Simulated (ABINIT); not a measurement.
Runs of ABINIT 10.8.3 (patched build) on BeSe. The structure is cubic, space group F-43m (No. 216). Conventional cell: a = 5.070 Å, b = 5.070 Å, c = 5.070 Å, α = 90.00°, β = 90.00°, γ = 90.00°. Se (site symmetry -43m) has 4 Be at 2.20 Å as nearest neighbours. Around Be (site symmetry -43m) lie 4 Se at 2.20 Å. 

| task | level | potentials or basis | spin | k mesh | cutoff (eV) | smearing | most SCF steps | fine-grid cutoff | gap on the mesh (eV) | pressure (GPa) |
| --- | --- | --- | --- | --- | --- | --- | --- | --- | --- | --- |
| single point | HSE06 | SG15 NC PBE v1.2 | off | 6 × 6 × 6 | 599 | fixed | 60 | - | 3.34 | 4.4 |
| band structure | PBE | JTH PAW PBE v2.0 | SOC, no magnetisation | 9 × 9 × 9 | 517 | fermi-dirac 0.05 eV | - | 1034.03 eV | 2.46 | 5.4 |
| band structure | PBE | JTH PAW PBE v2.0 | off | 9 × 9 × 9 | 517 | fermi-dirac 0.05 eV | - | 1034.03 eV | 2.61 | 5.4 |
| single point | PBE | SG15 NC PBE v1.2 | off | 6 × 6 × 6 | 599 | fixed | - | - | (b) | (a) |

Alike in all rows: cell as given.

Task: Fill in the values left out.

Result: (a) 5.3; (b) 2.51.

Caveats: the mesh misses the band edges, which the band path finds closer together (some runs); Libxc's HSE differs a little from that of other programs (some runs); the potentials were made for another functional, which shifts forces and pressure (some runs).

A k mesh can miss the band edges, and rows without SOC leave out spin-orbit coupling on Se.

Wall-clock times with 2 atoms in the input: PBE single point, 0.74 s on 8 MPI ranks; PBE band structure, 32 s on one thread; HSE06 single point, 93 s on 8 MPI ranks; PBE band structure with spin-orbit coupling, 2.7 min on one thread. They ran on AMD EPYC 9R45 (Zen 5) or Arm Neoverse V1. Launch command of the longest: `abinit run.abi > log 2>&1`. This isn't a like-for-like benchmark. The hosts were shared with other jobs.
